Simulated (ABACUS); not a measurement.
# YHSe: equation of state with PBE

YHSe:

```xyz
3
Lattice="3.8409 0.0000 0.0000 -1.9205 3.3263 0.0000 0.0000 0.0000 3.9155" Properties=species:S:1:pos:R:3 pbc="T T T"
Y     0.0000    0.0000    0.0000
Se    1.9205    1.1088    1.9578
H     0.0000    2.2176    0.0000
```

The cell comes from a database or a generator and needn't be the stable form of this composition.

```yaml
Program: ABACUS 3.10.1
Task: equation of state
Functional: PBE
Potentials_or_basis: PseudoDojo NC SR 0.4.1 PBE standard
Cutoff: 1184 eV
Density_cutoff: 4735 eV
Basis: plane waves
k_mesh: 8 × 8 × 7
Occupations: fermi-dirac, width 0.05 eV
Spin: no spin polarisation
```

| Property | Result |
| --- | --- |
| Equilibrium volume | 16.71 Å³/atom |
| Bulk modulus at fixed shape and positions | 82 GPa |
| Pressure derivative of the bulk modulus | 4.1 |

Energy against volume, from the lowest point:
| volume (Å³/atom) | energy (meV/atom) |
| --- | --- |
| 15.675 | 18.39 |
| 16.008 | 8.16 |
| 16.342 | 2.17 |
| 16.675 | 0.00 |
| 17.009 | 1.28 |
| 17.342 | 5.68 |
| 17.676 | 12.90 |

All runs of the series together: 84 s on 4 threads of AMD EPYC 7R43 64-Core Processor (Zen 3), with other jobs on the host.

Caveat: the cell was scaled at fixed shape and fractional positions, which overstates the stiffness of a crystal with free parameters, most of all of layers and chains.
